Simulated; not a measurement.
TePt:

```
Pt Te
1.0
     1.98157    1.14406    6.66103
    -1.98157    1.14406    6.66103
     0.00000   -2.28812    6.66103
Pt Te
2 2
Direct
  0.12967 0.12967 0.12967
  0.87033 0.87033 0.87033
  0.40200 0.40200 0.40200
  0.59800 0.59800 0.59800
```

| Quantity | Value |
| --- | --- |
| Program | unnamed code |
| Task | relaxation of cell and atoms |
| Functional | PBE |
| Potentials or basis | built-in PAW |
| Cutoff | 420 eV (not typed: the program's choice for these potentials) |
| k mesh | 8 × 8 × 8 |
| Occupations | fermi-dirac, width 0.05 eV |
| Spin | no spin polarisation |
| Hubbard terms | Pt d U = 4 eV |

At the start: volume 22.65 Å³/atom.

Q: Where does the relaxation end?

A: It ends after 5 steps and the volume is 23.62 Å³/atom (+4.3 %); space group R-3m (No. 166, to 0.05 Å).

Step by step:
| step | energy change (eV) | largest force (eV/Å) | volume (Å³) |
| --- | --- | --- | --- |
| 1 | 0.0000 | 0.4302 | 90.60 |
| 2 | -0.0567 | 0.0483 | 94.51 |
| 3 | -0.0570 | 0.0158 | 94.38 |
| 4 | -0.0570 | 0.0022 | 94.46 |
| 5 | -0.0581 | 0.0021 | 94.46 |

Final structure:
```xyz
4
Lattice="2.0168 1.1644 6.7043 -2.0168 1.1644 6.7043 0.0000 -2.3288 6.7043" Properties=species:S:1:pos:R:3 pbc="T T T"
Pt    0.0000    0.0000    2.6155
Pt    0.0000    0.0000   17.4973
Te    0.0000    0.0000    8.0961
Te    0.0000    0.0000   12.0167
```

Caveat: the plane-wave basis is chosen anew once the cell has moved, so the energies of steps on either side of that aren't comparable; U without spin polarisation on a metal has little footing; the U is typed as a test and isn't derived for this compound.

The PBE+U cell relaxation behind this (4 atoms in its input) took 80 s (wall time) on 2 threads of Arm Neoverse N1, with a peak memory of 0.64 GiB. The command was `dft run input.yaml --threads 2 --pin off --max-ram 5632MiB --backend cpu --events-out ev --progress --plain --runs-dir out`. The host was shared with other jobs. The program was a development build.
